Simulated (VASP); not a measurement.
Crystal: BaCuGe.

```
Ba Cu Ge
1.0
     4.23432    0.00000    0.00000
    -2.11716    3.66703    0.00000
     0.00000    0.00000    5.04550
Ba Cu Ge
1 1 1
Direct
  0.00000 0.00000 0.00000
  0.33333 0.66667 0.50000
  0.66667 0.33333 0.50000
```

The cell comes from a database or a generator and needn't be the stable form of this composition.

```yaml
Program: VASP 6.6.1
Task: relaxation of cell and atoms
Functional: PBE
Potentials_or_basis: VASP PAW PBE potentials, release 64 (Ba_sv, Cu, Ge_d)
Cutoff: 600 eV
k_mesh: 12 × 12 × 8
Occupations: gaussian, width 0.1 eV
Spin: no spin polarisation
```

At the start: pressure 1.2 GPa; volume 26.11 Å³/atom.

Q: How do energy, volume and symmetry change on relaxing?

A: Over 7 steps the energy falls by 3.6 meV/atom and the volume is 26.74 Å³/atom (+2.4 %); space group P-6m2 (No. 187, to 0.05 Å).

Step by step:
```tsv
step	energy change (eV)	largest force (eV/Å)	pressure (GPa)	volume (Å³)
1	0.0000	0.0000	1.21	78.34
2	-0.0097	0.0000	-0.14	80.60
3	-0.0097	0.0000	-0.12	80.54
4	-0.0104	0.0000	-0.10	80.39
5	-0.0106	0.0000	-0.14	80.30
6	-0.0107	0.0000	0.01	80.14
7	-0.0107	0.0000	-0.01	80.21
```

Final structure:
```yaml
crystal:
  lattice:
    - [4.29611, 0.00000, 0.00000]
    - [-2.14806, 3.72054, 0.00000]
    - [0.00000, 0.00000, 5.01788]
  atoms:
    - { symbol: Ba, position: [0.00000, 0.00000, 0.00000] }
    - { symbol: Cu, position: [0.33333, 0.66667, 0.50000] }
    - { symbol: Ge, position: [0.66667, 0.33333, 0.50000] }
```

Cost: the PBE cell relaxation behind this (3 atoms in its input) took 5.5 min of wall time on one MPI rank of Intel Xeon 6975P-C (Granite Rapids). Launch command: `mpirun -np 1 vasp_std > vasp.out`. The host was shared with other jobs.
